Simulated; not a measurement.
AlAs:

```
As Al
1.0
     0.00000    2.64846    2.64846
     2.64846    0.00000    2.64846
     2.64846    2.64846    0.00000
As Al
1 1
Direct
  0.00000 0.00000 0.00000
  0.50000 0.50000 0.50000
```

Measurements of this composition are mostly on another form, of space group No. 216.

- Program: an electronic-structure code
- Task: relaxation of cell and atoms
- Functional: RPBE
- Potentials or basis: built-in PAW
- Cutoff: 420 eV (not typed: the program's choice for these potentials)
- k mesh: 9 × 9 × 9
- Occupations: fermi-dirac, width 0.05 eV
- Spin: no spin polarisation

At the start: volume 18.58 Å³/atom.

Problem. Where does the relaxation end?

Solution. It ends after 4 steps and the volume is 18.97 Å³/atom (+2.1 %); space group Fm-3m (No. 225, to 0.05 Å).

Step by step:
```
step  energy change (eV)  largest force (eV/Å)  volume (Å³)
   1              0.0000                0.0000        37.15
   2             -0.0038                0.0000        38.01
   3             -0.0038                0.0000        37.93
   4             -0.0040                0.0000        37.93
```

Final structure:
```
As Al
1.0
     0.00000    2.66687    2.66687
     2.66687    0.00000    2.66687
     2.66687    2.66687    0.00000
As Al
1 1
Direct
  0.00000 0.00000 0.00000
  0.50000 0.50000 0.50000
```

Caveat: the plane-wave basis is chosen anew once the cell has moved, so the energies of steps on either side of that aren't comparable; the PAW data sets come from PBE, with cores solved anew for the run's functional, which leaves a small shift of forces and pressure.

Run time: the RPBE cell relaxation behind this (2 atoms in its input) took 2.6 s of wall time on 2 threads of Arm Neoverse V2, with a peak memory of 0.3 GiB. Command: `dft run input.yaml --threads 2 --pin off --max-ram 5632MiB --backend cpu --events-out ev --progress --plain --runs-dir out`. The host was shared, so the time is rough. The program was a development build.
